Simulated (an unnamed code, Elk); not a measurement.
Al (Fm-3m): two all-electron programs compared

```
CELL_PARAMETERS angstrom
0.00000 2.02481 2.02481
2.02481 0.00000 2.02481
2.02481 2.02481 0.00000
ATOMIC_POSITIONS crystal
Al 0.00000 0.00000 0.00000
```

Cell and positions are as listed in the database, not relaxed. Both programs use PBEsol, scalar-relativistic bands, a 12×12×12 mesh for the density and a 20×20×20 mesh for the levels. Elk 11.2.3 with local patches: APW+lo, RKmax 7.5, extra and conduction local orbitals on the fine mesh. The unnamed code: LAPW with a basis error target of 1 meV/atom.

(1) How do the interband spectra along x compare, as means of ε₂ over windows of 3 eV (independent particles; Gaussian lines of σ = 0.15 eV in the unnamed code, Lorentzian lines of half width 0.11 eV in Elk)?

Results:

(1) 

| window (eV) | Elk | unnamed code | unnamed code/Elk |
| --- | --- | --- | --- |
| 3 to 6 | 1.64 | 1.43 | 0.87 |
| 6 to 9 | 0.26 | 0.21 | 0.81 |
| 9 to 12 | 0.08 | 0.06 | – |
| 12 to 15 | 0.04 | 0.03 | – |
| 15 to 18 | 0.03 | 0.02 | – |

Lorentzian tails move some weight between windows, most of all next to a gap or a strong peak.

Limits of these numbers: these sums move with the mesh, by several per cent and more for small sheets; Fermi surface not resolved by the mesh.

Wall-clock: PBEsol band structure in the unnamed code, 16 s, on one thread of Arm Neoverse V1. The hosts were shared with other jobs. The unnamed code was a development build.
